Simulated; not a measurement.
CsAu, vacancy hop by nudged elastic band

Launch command:

```bash
dft run input.yaml --threads 4 --pin off --max-ram 8192MiB --backend cpu --events-out ev --progress --plain --runs-dir out
```

The input file (plane waves):

```yaml
crystal:
  lattice:
    - [8.528818, 0.0, 0.0]
    - [0.0, 8.528818, 0.0]
    - [0.0, 0.0, 8.528818]
  atoms:
    - { symbol: Au, position: [0.0008176, -0.00237363, 0.00064146] }
    - { symbol: Cs, position: [0.25129152, 0.2485203, 0.25000016] }
    - { symbol: Au, position: [-0.00109944, -0.00159401, 0.50109099] }
    - { symbol: Cs, position: [0.25292773, 0.24862794, 0.7517571] }
    - { symbol: Au, position: [-0.00105938, 0.50146157, -0.00210114] }
    - { symbol: Cs, position: [0.25372166, 0.74820371, 0.24922966] }
    - { symbol: Au, position: [-0.00327824, 0.50114586, 0.49872869] }
    - { symbol: Cs, position: [0.24918808, 0.74972167, 0.75210138] }
    - { symbol: Au, position: [0.49903866, 0.00352521, -0.00089764] }
    - { symbol: Cs, position: [0.74911058, 0.25013092, 0.2467283] }
    - { symbol: Au, position: [0.49788177, 0.00208823, 0.50530438] }
    - { symbol: Cs, position: [0.75118149, 0.24561567, 0.74663769] }
    - { symbol: Cs, position: [0.7505479, 0.75268905, 0.25304456] }
    - { symbol: Au, position: [0.49952628, 0.50219922, 0.4983692] }
    - { symbol: Cs, position: [0.74635062, 0.75117263, 0.74836654] }
kpoints:
  mp_grid: { grid: [2, 2, 2] }
magnetization:
  spin_polarized: false
scf:
  occupations: { method: fermi_dirac, width: 0.1 }
hamiltonian:
  pseudopotentials: { kind: paw }
  xc: pbe
basis:
  ecutwfc: 420
neb:
  images: 3
  relax_end_points: true
  climbing: true
  f_tol: 0.05
  max_iterations: 40
  order_check: false
  final_atoms:
    - { symbol: Au, position: [0.0008176, -0.00237363, 0.00064146] }
    - { symbol: Cs, position: [0.25129152, 0.2485203, 0.25000016] }
    - { symbol: Au, position: [-0.00109944, -0.00159401, 0.50109099] }
    - { symbol: Cs, position: [0.25292773, 0.24862794, 0.7517571] }
    - { symbol: Au, position: [-0.00105938, 0.50146157, -0.00210114] }
    - { symbol: Cs, position: [0.25372166, 0.74820371, 0.24922966] }
    - { symbol: Au, position: [-0.00327824, 0.50114586, 0.49872869] }
    - { symbol: Cs, position: [0.24918808, 0.74972167, 0.75210138] }
    - { symbol: Au, position: [0.49903866, 0.00352521, -0.00089764] }
    - { symbol: Cs, position: [0.74911058, 0.25013092, 0.2467283] }
    - { symbol: Au, position: [0.49788177, 0.00208823, 0.50530438] }
    - { symbol: Cs, position: [0.75118149, 0.24561567, 0.74663769] }
    - { symbol: Cs, position: [0.7505479, 0.75268905, 0.25304456] }
    - { symbol: Au, position: [0.49924062, 0.50140415, 0.00198659] }
    - { symbol: Cs, position: [0.74635062, 0.75117263, 0.74836654] }
```

Origin of the cell: a database entry, scaled a little.

The cell is 2×2×2 cells of CsAu with one Au taken out; atom 14 (Au) hops into the empty site, 4.23 Å away before the end points are relaxed. All atoms were shaken by about 0.02 Å first.

Output (shortened):

```
Warning: neb: disabling space-group detection — the band's intermediate images generally break the endpoint symmetry, so no spatial operation reduces the k-mesh or symmetrises the density, ex […]
Pseudopotentials: kind: paw
Pseudopotential: Au, paw, valence charge 19, recommended cutoff 420 eV (normal), Au.paw
Pseudopotential: Cs, paw, valence charge 9, recommended cutoff 420 eV (normal), Cs.paw
Functional definition: PBE
  exchange = pbe_x(kappa = kappa, mu = beta*pi^2/3)
  correlation = pbe_c(beta = beta)
parallel-image band execution: 2 concurrent image workers
NEB image 0
Crystal: 15 atoms, lattice volume = 620.393 Å³
Basis set: ecut = 420 eV, 12149 PW (Γ), exchange–correlation on 120×120×120 points (8 copies of the dense FFT grid, shifted against one another)
Bands: 123, of which v1, the nominal top of the filled ones, is band 103 counted from 1 (102 counted from 0)
[… 6 lines left out …]
Initial density: superposition of atomic densities (neutral atoms: chi_scale 0, normalization atom), corrected by the library's trained network
Functional: x = pbe(κ = 0.804, μ = 0.219515), c = pbe(β = 0.066725)
SCF iter   1: F=—  HF=-137416.029124 eV  Δρ=1.12e-3  dr2=1.16e-2
SCF iter   2: F=—  HF=-137416.043823 eV  Δρ=1.42e-3  dr2=1.95e-2
SCF iter   3: F=—  HF=-137416.040735 eV  Δρ=8.02e-4  dr2=5.70e-3
[… 4 lines left out …]
SCF iter   8: F=—  HF=-137416.039864 eV  Δρ=9.17e-6  dr2=1.29e-6
SCF iter   9: F=—  HF=-137416.039864 eV  Δρ=4.37e-6  dr2=3.27e-7
SCF iter  10: F=-137416.039864 eV  HF=-137416.039864 eV  Δρ=1.79e-6  dr2=2.98e-8
NEB iter   1: max|band force component| = 5.808e-1 eV/Å  barrier→ = 1.0247 eV  barrier← = 1.0247 eV  Δτ_max = 0.2000 Å  (56 SCF iters)
NEB iter   2: max|band force component| = 1.820e-1 eV/Å  barrier→ = 0.7017 eV  barrier← = 0.7017 eV  CI = image 2  Δτ_max = 0.0685 Å  (31 SCF iters)
NEB iter   3: max|band force component| = 1.298e-1 eV/Å  barrier→ = 0.6750 eV  barrier← = 0.6750 eV  CI = image 2  Δτ_max = 0.1192 Å  (27 SCF iters)
NEB iter   4: max|band force component| = 3.222e-2 eV/Å  barrier→ = 0.6547 eV  barrier← = 0.6547 eV  CI = image 2  Δτ_max = 0.0331 Å  (29 SCF iters)
NEB iter   5: max|band force component| = 4.374e-2 eV/Å  barrier→ = 0.6533 eV  barrier← = 0.6533 eV  CI = image 2  Δτ_max = 0.0000 Å  (8 SCF iters)
--- NEB band (5 images, 5 band iterations, 151 SCF iterations, 42 more in tests of the images' electronic states and relaxations of end points) ---
  forward barrier  = 0.653330 eV
  backward barrier = 0.653324 eV
  lagrangian_above_aufbau_ev (what the smearing adds, to first order; not taken off the barriers): saddle image -0.039066 eV, end points -0.063036 and -0.063013 eV
  climbing image's point = of an order that was not read
  energies are F+E_penalty+E_count in eV, relative to image 0
  image     s (Å)  Δ vs image 0  max|band force component| (eV/Å)
      0    0.0000      0.000000                                 —
      1    1.0902      0.322383                          4.362e-2
  *   2    2.1852      0.653330                          8.425e-3
      3    3.2806      0.322157                          4.374e-2
      4    4.3714      0.000006                                 —
```

The converged band:

```tsv
image	path over all atoms (Å)	ΔF (eV)	Au x	y	z (Å)
0	0.00	0.000	4.26	4.26	4.26
1	1.09	0.322	4.26	4.26	3.24
2	2.19	0.653	4.26	4.26	2.13
3	3.28	0.322	4.26	4.26	1.02
4	4.37	0.000	4.26	4.26	0.00
```

Relaxed start, forces in eV/Å:

```xyz
15
Lattice="8.529 0.000 0.000 0.000 8.529 0.000 0.000 0.000 8.529" Properties=species:S:1:pos:R:3:forces:R:3 pbc="T T T" image=0
Au    0.000   -0.002    0.002   -0.001    0.001   -0.003
Cs    2.092    2.097    2.169    0.000   -0.003    0.000
Au   -0.001   -0.001    4.263    0.002    0.001    0.001
Cs    2.093    2.099    6.360   -0.001   -0.003   -0.001
Au   -0.003    4.268    0.003    0.000   -0.002   -0.002
Cs    2.097    6.432    2.167   -0.001    0.004    0.004
Au   -0.004    4.266    4.262    0.002    0.000    0.001
Cs    2.094    6.431    6.361   -0.001    0.004   -0.004
Au    4.260    0.002   -0.004    0.002   -0.001    0.001
Cs    6.430    2.097    2.166    0.000   -0.003    0.002
Au    4.260    0.002    4.268    0.001   -0.001   -0.003
Cs    6.435    2.095    6.358   -0.002    0.000    0.001
Cs    6.431    6.436    2.170   -0.001    0.001   -0.001
Au    4.264    4.263    4.261    0.000    0.000    0.003
Cs    6.430    6.432    6.360    0.001    0.002    0.000
```

Highest image (2), forces in eV/Å:

```xyz
15
Lattice="8.529 0.000 0.000 0.000 8.529 0.000 0.000 0.000 8.529" Properties=species:S:1:pos:R:3:forces:R:3 pbc="T T T" image=2
Au   -0.002    0.000   -0.310    0.000    0.000   -0.008
Cs    1.938    1.940    2.133    0.003    0.003    0.000
Au   -0.002    0.000    4.575    0.000    0.000    0.008
Cs    2.158    2.161    6.397    0.001    0.001    0.000
Au   -0.002    4.265   -0.051    0.000    0.000    0.003
Cs    1.938    6.589    2.133    0.003   -0.003    0.000
Au   -0.002    4.265    4.316    0.000    0.000   -0.003
Cs    2.158    6.369    6.397    0.000   -0.001    0.000
Au    4.262    0.000   -0.051    0.000    0.000    0.003
Cs    6.587    1.940    2.133   -0.003    0.003    0.000
Au    4.262    0.000    4.316    0.000    0.000   -0.003
Cs    6.366    2.161    6.397   -0.001    0.001    0.000
Cs    6.587    6.589    2.133   -0.003   -0.003    0.000
Au    4.262    4.265    2.133    0.000    0.000    0.000
Cs    6.366    6.369    6.397   -0.001   -0.001    0.000
```

Relaxed end, forces in eV/Å:

```xyz
15
Lattice="8.529 0.000 0.000 0.000 8.529 0.000 0.000 0.000 8.529" Properties=species:S:1:pos:R:3:forces:R:3 pbc="T T T" image=4
Au   -0.001   -0.004    0.004   -0.001    0.002   -0.003
Cs    2.093    2.096    2.098    0.000   -0.002   -0.002
Au   -0.001   -0.002    4.264    0.000    0.000    0.002
Cs    2.092    2.099    6.434    0.000   -0.004    0.002
Au   -0.003    4.267    0.003   -0.001   -0.001   -0.001
Cs    2.097    6.431    2.098   -0.002    0.004   -0.001
Au   -0.001    4.266    4.265   -0.002   -0.001    0.000
Cs    2.092    6.432    6.435    0.001    0.003    0.001
Au    4.260    0.004   -0.001    0.002   -0.003    0.001
Cs    6.431    2.095    2.096    0.000   -0.001    0.001
Au    4.259    0.003    4.268    0.002   -0.002   -0.001
Cs    6.434    2.095    6.434   -0.001   -0.001    0.002
Cs    6.430    6.434    2.099   -0.001    0.001   -0.003
Au    4.262    4.262    0.004    0.001    0.001   -0.003
Cs    6.428    6.431    6.432    0.002    0.003    0.005
```

Barrier of this path: 0.65 eV forwards, 0.65 eV backwards, after 5 band iterations.

Caveats: no moments, though an odd count or open d shells may carry them; no spin-orbit coupling, though heavy elements are present; the k mesh is coarse if the cell is a metal; a small cell with a neutral vacancy and no spin, whose shape can make like sites unlike; the cell is held at a rescaled volume, and strain moves barriers; the hop was drawn among near neighbours and need not be the easiest path; few images and a loose tolerance, and neither the top nor the ends were tested for their order.

Time: 3.2 min on 4 threads of Intel(R) Xeon(R) CPU @ 2.60GHz (Ice Lake), on a shared host, peak memory 2.9 GiB, from the program's own first density.
